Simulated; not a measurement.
A plane-wave DFT run (scalar-relativistic PAW potentials unless the input names others): input and command.

```yaml
crystal:
  lattice:
    - [-5.56905151, 0.0, 0.0]
    - [-2.784525755, 4.8229400826, 0.0]
    - [-2.784525755, 0.0, -4.8789139732]
  atoms:
    - { symbol: Ni, position: [0.719255453, 0.0, 0.561489094] }
    - { symbol: Ni, position: [0.75, 0.5, 0.5] }
    - { symbol: Ni, position: [0.25, 0.0, 0.5] }
    - { symbol: Ni, position: [0.25, 0.5, 0.5] }
    - { symbol: O, position: [0.5122706756, 0.1666666667, 0.3087919821] }
    - { symbol: O, position: [0.5122706756, 0.6666666667, 0.3087919821] }
    - { symbol: O, position: [0.0122706756, 0.1666666667, 0.3087919821] }
    - { symbol: O, position: [0.0122706756, 0.6666666667, 0.3087919821] }
    - { symbol: O, position: [0.4877293244, 0.3333333333, 0.6912080179] }
    - { symbol: O, position: [0.4877293244, 0.8333333333, 0.6912080179] }
    - { symbol: O, position: [0.9877293244, 0.3333333333, 0.6912080179] }
    - { symbol: O, position: [0.9877293244, 0.8333333333, 0.6912080179] }
basis:
  ecutwfc: 420
kpoints:
  mp_grid: { grid: [6, 6, 6] }
hamiltonian:
  xc: pbesol
scf:
  occupations: { method: gaussian, width: 0.05 }
  convergence: { dr2_threshold: 1.0e-06 }
output:
  forces: true
  eigenvalues: true
  stress: true
total_charge: 1
```

```bash
dft run input.yaml --threads 1 --pin off --max-ram 2560MiB --backend cpu --events-out ev --progress --plain --runs-dir out
```

Abridged log:
```
Warning: scf.convergence.dr2_threshold = 1e-6 eV is looser than this run's default, which is 1e-7 eV or tighter. The error in the forces grows as the threshold's square root, so leave the key out unless less accurate forces are enough
Warning: output.stress: scf.convergence.dr2_threshold = 1e-6 eV is looser than the 1.2e-9 eV advised for a printed stress (1e-10 eV for each atom of the cell: 12). ...
Basis set: ecut = 420 eV, 2577 PW (Γ), exchange–correlation on 80×80×80 points (8 copies of the dense FFT grid, shifted against one another)
Bands: 72, of which v1, the nominal top of the filled ones, is band 60 counted from 1 (59 counted from 0)
Symmetry: 2 space group operations
k-points: 68 of 216 (time reversal used)
SCF iter   1: F=—  HF=-27704.279245 eV  |F-HF|=—  |Δ(HF+E_count)|=         —  Δρ=1.93e-1  dr2=3.95e1  ethr=1.77e-3  ⟨swp⟩=7.1  Hψ=19139  notcnv=0
SCF iter   2: F=—  HF=-27735.673914 eV  |F-HF|=—  |Δ(HF+E_count)|=    3.14e1  Δρ=6.43e-1  dr2=4.47e2  ethr=1.77e-3  ⟨swp⟩=4.0  Hψ=12381  notcnv=0  defer=260  recentre
SCF iter   3: F=—  HF=-27700.882635 eV  |F-HF|=—  |Δ(HF+E_count)|=    3.48e1  Δρ=6.87e-2  dr2=5.04e0  ethr=1.77e-3  ⟨swp⟩=4.0  Hψ=14425  notcnv=0  defer=272
SCF iter   4: F=—  HF=-27700.562872 eV  |F-HF|=—  |Δ(HF+E_count)|=   3.20e-1  Δρ=2.36e-2  dr2=5.95e-1  ethr=1.77e-3  ⟨swp⟩=2.0  Hψ=6188  notcnv=0  defer=272
SCF iter   5: F=—  HF=-27700.557886 eV  |F-HF|=—  |Δ(HF+E_count)|=   4.99e-3  Δρ=9.68e-3  dr2=1.01e-1  ethr=5.00e-4  ⟨swp⟩=2.2  Hψ=7042  notcnv=0  defer=272
SCF iter   6: F=—  HF=-27700.565714 eV  |F-HF|=—  |Δ(HF+E_count)|=   7.83e-3  Δρ=7.91e-3  dr2=7.48e-2  ethr=8.49e-5  ⟨swp⟩=2.6  Hψ=6662  notcnv=0  defer=272
SCF iter   7: F=—  HF=-27700.563703 eV  |F-HF|=—  |Δ(HF+E_count)|=   2.01e-3  Δρ=3.70e-3  dr2=1.90e-2  ethr=6.29e-5  ⟨swp⟩=2.0  Hψ=5092  notcnv=0  defer=272
SCF iter   8: F=—  HF=-27700.562691 eV  |F-HF|=—  |Δ(HF+E_count)|=   1.01e-3  Δρ=2.37e-3  dr2=6.75e-3  ethr=1.60e-5  ⟨swp⟩=1.0  Hψ=4624  notcnv=0  defer=272
SCF iter   9: F=—  HF=-27700.562695 eV  |F-HF|=—  |Δ(HF+E_count)|=   3.51e-6  Δρ=2.14e-3  dr2=4.20e-3  ethr=5.67e-6  ⟨swp⟩=1.2  Hψ=4932  notcnv=0  defer=272
SCF iter  10: F=—  HF=-27700.562329 eV  |F-HF|=—  |Δ(HF+E_count)|=   3.66e-4  Δρ=4.08e-4  dr2=1.54e-4  ethr=3.53e-6  ⟨swp⟩=1.1  Hψ=4637  notcnv=0  defer=272
SCF iter  11: F=—  HF=-27700.562344 eV  |F-HF|=—  |Δ(HF+E_count)|=   1.57e-5  Δρ=2.93e-4  dr2=1.08e-4  ethr=1.29e-7  ⟨swp⟩=2.1  Hψ=7216  notcnv=0  defer=272
SCF iter  12: F=—  HF=-27700.562341 eV  |F-HF|=—  |Δ(HF+E_count)|=   3.70e-6  Δρ=1.65e-4  dr2=3.22e-5  ethr=9.07e-8  ⟨swp⟩=1.0  Hψ=4624  notcnv=0  defer=272
SCF iter  13: F=—  HF=-27700.562339 eV  |F-HF|=—  |Δ(HF+E_count)|=   1.66e-6  Δρ=6.58e-5  dr2=4.63e-6  ethr=2.71e-8  ⟨swp⟩=1.0  Hψ=4625  notcnv=0  defer=272
SCF iter  14: F=—  HF=-27700.562339 eV  |F-HF|=—  |Δ(HF+E_count)|=   9.20e-9  Δρ=3.40e-5  dr2=1.36e-6  ethr=3.89e-9  ⟨swp⟩=1.5  Hψ=4702  notcnv=0  defer=272
SCF iter  15: F=-27700.562339 eV  HF=-27700.562339 eV  |F-HF|=2.30e-7  |Δ(HF+E_count)|=   1.26e-8  Δρ=1.45e-5  dr2=2.58e-7  ethr=8.40e-10  ⟨swp⟩=12.6  Hψ=20165  notcnv=0
SCF 1 converged in 15 iterations: F = -27700.562339 eV  dr2 = 2.58e-7
SCF converged after 15 iterations
Free energy (F): -27700.562339 eV
Harris-Foulkes:  -27700.562339 eV  (|F-HF|=2.30e-7)
Internal energy: -27700.543940 eV  (E = F + TS)
E sigma→0 (E₀):  -27700.553140 eV
Entropy (-TS):   -0.018398 eV (-1.533 meV/atom)
Fermi energy:    6.200414 eV
--- Forces (eV/Å), atoms counted from 1 ---
  atom   1  Ni     0.00000000    -0.01116625     6.49704247
  atom   2  Ni    -0.27231145    -0.13825494     0.21185660
  atom   3  Ni     0.00000000     0.29054692     0.17702331
  atom   4  Ni     0.27231145    -0.13825494     0.21185660
  atom   5  O     -0.44257064    -0.26439857    -1.08286100
  atom   6  O      0.00000000     0.01030190    -0.08183856
  atom   7  O      0.44257064    -0.26439857    -1.08286100
  atom   8  O      0.00000000     0.50613199    -1.07262322
  atom   9  O      0.00000000     1.59385885    -1.30175340
  atom  10  O      1.37653575    -0.79425638    -1.30372658
  atom  11  O      0.00000000     0.00409704     0.13187830
  atom  12  O     -1.37653575    -0.79425638    -1.30372658
--- Stress (GPa, compression-positive) ---
        4.782528       0.000000       0.000000
        0.000000       4.861287      -0.008163
        0.000000      -0.008166      -1.917329
  P = ⅓ Tr σ = 2.5755 GPa (25.755 kbar)
```

Apart from outputs and empty bands, the input differs from a reference run on usual settings in scf.convergence.dr2_threshold: not typed → 1e-06; total_charge: not typed → 1. The reference, at the same geometry (not necessarily relaxed), gave pressure 2.56 GPa, largest force 7.731 eV/Å, gap on the mesh 0.70 eV. This run converged in 15 SCF iterations (reference: 18) with a total energy on another zero, pressure 2.58 GPa (with the neutralising background of the charged cell), largest force 6.497 eV/Å, no gap on the mesh.

It took 42 s on 1 thread of Intel(R) Xeon(R) 6975P-C (Granite Rapids), on a shared host, peak memory 0.71 GiB.